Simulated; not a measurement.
Computed with DFT PBEsol, scalar-relativistic, plane waves, PAW.

Structure of Zr2Ni:

```
CELL_PARAMETERS angstrom
-3.21064 3.21064 2.57373
3.21064 -3.21064 2.57373
3.21064 3.21064 -2.57373
ATOMIC_POSITIONS crystal
Zr 0.16311 0.66311 0.82622
Zr 0.66311 0.83689 0.50000
Zr 0.83689 0.33689 0.17378
Zr 0.33689 0.16311 0.50000
Ni 0.75000 0.75000 0.00000
Ni 0.25000 0.25000 0.00000
```

Cutoff 420 eV; k points 10×10×10 on the computed 6-atom cell (Γ-centred); Gaussian smearing, width 0.10 eV; no spin polarisation.

Levels along Γ–X–M–Γ–Z | Z0–M | X–P–N–Γ, in eV from the Fermi level, sorted by energy at each point. Points in fractions of the primitive reciprocal vectors: Γ (0.000 0.000 0.000), X (0.000 0.000 0.500), M (-0.500 0.500 0.500), Z (0.411 0.411 -0.411), Z0 (-0.411 0.589 0.411), P (0.250 0.250 0.250), N (0.000 0.500 0.000).
```csv
point,"k (1/Å, with 2π)",band 39,band 40,band 41,band 42,band 43,band 44,band 45
Γ,0.000,-0.85,-0.18,-0.18,0.04,0.12,0.39,0.39
-,0.099,-0.86,-0.23,-0.21,0.04,0.08,0.39,0.40
-,0.198,-0.84,-0.33,-0.23,-0.02,0.05,0.40,0.43
-,0.296,-0.79,-0.43,-0.23,-0.17,0.13,0.40,0.48
-,0.395,-0.78,-0.48,-0.38,-0.30,0.28,0.39,0.55
-,0.494,-0.80,-0.60,-0.48,-0.42,0.38,0.44,0.54
-,0.593,-0.82,-0.78,-0.52,-0.47,0.37,0.47,0.55
X,0.692,-0.85,-0.82,-0.56,-0.47,0.36,0.45,0.58
-,0.791,-0.86,-0.83,-0.65,-0.44,0.28,0.48,0.62
-,0.890,-0.88,-0.86,-0.77,-0.34,0.10,0.58,0.67
-,0.988,-0.85,-0.84,-0.63,-0.18,-0.09,0.63,0.71
-,1.087,-0.80,-0.80,-0.46,-0.29,0.02,0.50,0.88
-,1.186,-0.75,-0.74,-0.48,-0.31,0.09,0.48,1.07
-,1.285,-0.71,-0.69,-0.62,-0.24,-0.02,0.71,1.25
M,1.384,-0.69,-0.68,-0.68,-0.26,-0.05,0.90,1.33
-,1.524,-0.73,-0.66,-0.61,-0.19,-0.02,0.60,1.16
-,1.663,-0.78,-0.59,-0.47,-0.08,0.04,0.28,0.82
-,1.803,-0.84,-0.41,-0.31,-0.15,0.06,0.15,0.58
-,1.943,-0.87,-0.36,-0.17,-0.14,-0.04,0.10,0.60
-,2.083,-0.71,-0.60,-0.06,-0.04,-0.01,0.13,0.64
-,2.223,-0.83,-0.37,-0.13,0.03,0.06,0.32,0.47
Γ,2.362,-0.85,-0.18,-0.18,0.04,0.12,0.39,0.39
-,2.506,-0.90,-0.46,-0.46,-0.40,0.27,0.58,0.58
-,2.649,-1.00,-1.00,-0.69,-0.69,0.73,0.81,0.81
-,2.792,-1.31,-1.14,-0.50,-0.50,0.93,0.93,1.10
-,2.935,-1.32,-1.10,-0.26,-0.26,0.94,0.94,0.94
-,3.078,-1.34,-0.99,-0.13,-0.13,0.81,1.02,1.02
-,3.222,-1.19,-0.82,-0.28,-0.28,0.37,1.04,1.35
Z,3.365,-0.89,-0.56,-0.51,-0.51,0.00,0.95,1.50
Z0,3.365,-0.89,-0.56,-0.51,-0.51,0.00,0.95,1.50
-,3.396,-0.83,-0.56,-0.56,-0.50,-0.04,0.93,1.47
-,3.427,-0.78,-0.59,-0.59,-0.44,-0.07,0.92,1.44
-,3.458,-0.74,-0.62,-0.62,-0.39,-0.07,0.91,1.41
-,3.489,-0.72,-0.65,-0.65,-0.33,-0.07,0.91,1.38
-,3.521,-0.70,-0.67,-0.67,-0.29,-0.06,0.90,1.35
-,3.552,-0.69,-0.68,-0.68,-0.27,-0.05,0.90,1.34
M,3.583,-0.69,-0.68,-0.68,-0.26,-0.05,0.90,1.33
X,3.583,-0.85,-0.82,-0.56,-0.47,0.36,0.45,0.58
-,3.670,-0.88,-0.84,-0.55,-0.49,0.41,0.44,0.47
-,3.757,-0.80,-0.77,-0.49,-0.49,0.14,0.40,0.66
-,3.845,-0.73,-0.62,-0.45,-0.41,-0.07,0.34,0.80
-,3.932,-0.64,-0.51,-0.37,-0.29,-0.08,0.23,0.85
-,4.019,-0.52,-0.39,-0.25,-0.15,0.02,0.10,0.78
-,4.106,-0.38,-0.23,-0.12,-0.06,-0.01,0.04,0.57
P,4.193,-0.22,-0.22,-0.06,-0.06,0.01,0.01,0.52
-,4.263,-0.27,-0.27,-0.14,-0.14,0.14,0.14,0.55
-,4.333,-0.38,-0.38,-0.17,-0.17,0.30,0.30,0.60
-,4.403,-0.49,-0.49,-0.18,-0.18,0.47,0.47,0.68
-,4.473,-0.57,-0.57,-0.19,-0.19,0.60,0.60,0.73
-,4.543,-0.61,-0.61,-0.20,-0.20,0.68,0.68,0.76
-,4.613,-0.62,-0.62,-0.20,-0.20,0.67,0.67,0.80
N,4.683,-0.62,-0.62,-0.20,-0.20,0.66,0.66,0.82
-,4.794,-0.69,-0.57,-0.43,0.05,0.43,0.73,0.80
-,4.906,-0.68,-0.62,-0.60,0.13,0.31,0.61,0.84
-,5.018,-0.76,-0.69,-0.62,-0.12,0.48,0.53,0.78
-,5.130,-0.83,-0.76,-0.57,-0.34,0.47,0.57,0.68
-,5.241,-0.81,-0.69,-0.44,-0.41,0.32,0.56,0.61
-,5.353,-0.89,-0.35,-0.29,-0.13,0.13,0.46,0.49
Γ,5.465,-0.85,-0.18,-0.18,0.04,0.12,0.39,0.39
```

Spin polarisation was left out, and a magnetic state may lie lower.

A ferromagnetic start lost its moments in a first run, so spin was left out; other magnetic orders weren't tried.

Cost: a run of the PBEsol single point behind this (6 atoms in its input) needed 4.9 min of wall time on one thread of Arm Neoverse N1, with a peak memory of 1.1 GiB. The command was `dft run input.yaml --threads 1 --pin off --max-ram 2560MiB --backend cpu --events-out ev --progress --plain --runs-dir out`. The host was shared, so the time is rough. The program was a development build.
